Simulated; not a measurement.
Crystal: Nb2O5.

```xyz
7
Lattice="6.5037 -1.9294 0.0000 6.5037 1.9294 0.0000 -0.0588 0.0000 4.0182" Properties=species:S:1:pos:R:3 pbc="T T T"
Nb    1.9019    0.0000    0.2735
Nb   11.0468    0.0000    3.7447
O     4.0375    0.0000    3.9964
O     8.9111    0.0000    0.0218
O     0.0000    0.0000    0.0000
O     1.9083    0.0000    2.0719
O    11.0404    0.0000    1.9463
```

The cell comes from a database or a generator and needn't be the stable form of this composition.

Base run:

```yaml
Program: an electronic-structure code
Functional: PBE
Potentials_or_basis: built-in PAW
Cutoff: "420 eV (not typed: the program's choice for these potentials)"
k_mesh: 5 × 5 × 5
Occupations: fermi-dirac, width 0.05 eV
Spin: no spin polarisation
Hubbard_terms: Nb d U = 3 eV
```

Its results: band gap on the k mesh 2.60 eV, indirect (least direct gap 3.21 eV); pressure -1.3 GPa; largest force 0.388 eV/Å.

The run is repeated on the same cell with these changes: hubbard terms from Nb d U = 3 eV to Nb d U = 2 eV. What comes out?

Band gap on the k mesh 2.50 eV, indirect (least direct gap 3.09 eV); pressure -1.6 GPa; largest force 0.439 eV/Å.

Caveats: odd divisions of the mesh miss points on the zone boundary, where band edges often lie, so the gap on the mesh can be too wide.

A k mesh can miss the band edges.

Time and hardware: of two timed runs behind this (inputs of 7 atoms), the shorter took 9 s of wall time and the longer 9.1 s, on 4 threads of Arm Neoverse V1 or Arm Neoverse V2. Launch command: `dft run input.yaml --threads 4 --pin off --max-ram 11264MiB --backend cpu --events-out ev --progress --plain --runs-dir out`. The hosts were shared with other jobs. The program was a development build.
